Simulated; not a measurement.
## SrC2: strain energy, fitted

SrC2, C2/c, a = 6.955 Å, b = 4.368 Å, c = 7.727 Å, β = 107.5°. The structure is a COD entry; whether it is the stable form wasn't checked. The program: PBEsol, PAW, 420 eV, Γ-centred 4×6×4 mesh on 12 atoms, Gaussian smearing 0.02 eV; no spin polarisation. Series: biaxial strain in the a-b plane, c and atoms relaxed; x is the strain in per cent. y is the free energy over the unstrained cell, V0 = 18.652 Å³/atom.

| x (%) | y (meV/atom) |
| --- | --- |
| -6.0 | 30.69 |
| -4.0 | 12.70 |
| -2.0 | ? |
| 0.0 | 0.00 |
| 2.0 | 2.47 |
| 4.0 | 9.21 |

Problem. Fit y = c2 x² + c3 x³ to the other rows, turn c2 into a modulus, and predict the missing energy.

Solution. Least squares on the rows shown. y = 0.68548 x² − 0.027758 x³. In eV per unit strain² c2 is 6.855; M is the biaxial modulus (E = M V0 ε²): 6.855 × 160.2 / (18.652) = 59 GPa. At x = -2.0 the fit asked for gives 2.96 meV/atom. The run gave 2.95 meV/atom, so the fit is 0.01 meV/atom too high, within the rms miss on the fitted rows (0.04 meV/atom).

1 further run of this set didn't finish or converge.

Timing: 12 of the runs behind this (inputs of 12 atoms) took 21 s to 6.4 min of wall time each (median 2.8 min), on one thread of Arm Neoverse V1 or Intel Xeon Platinum 8259CL (Skylake/Cascade Lake). The hosts were shared with other jobs. The program was a development build.
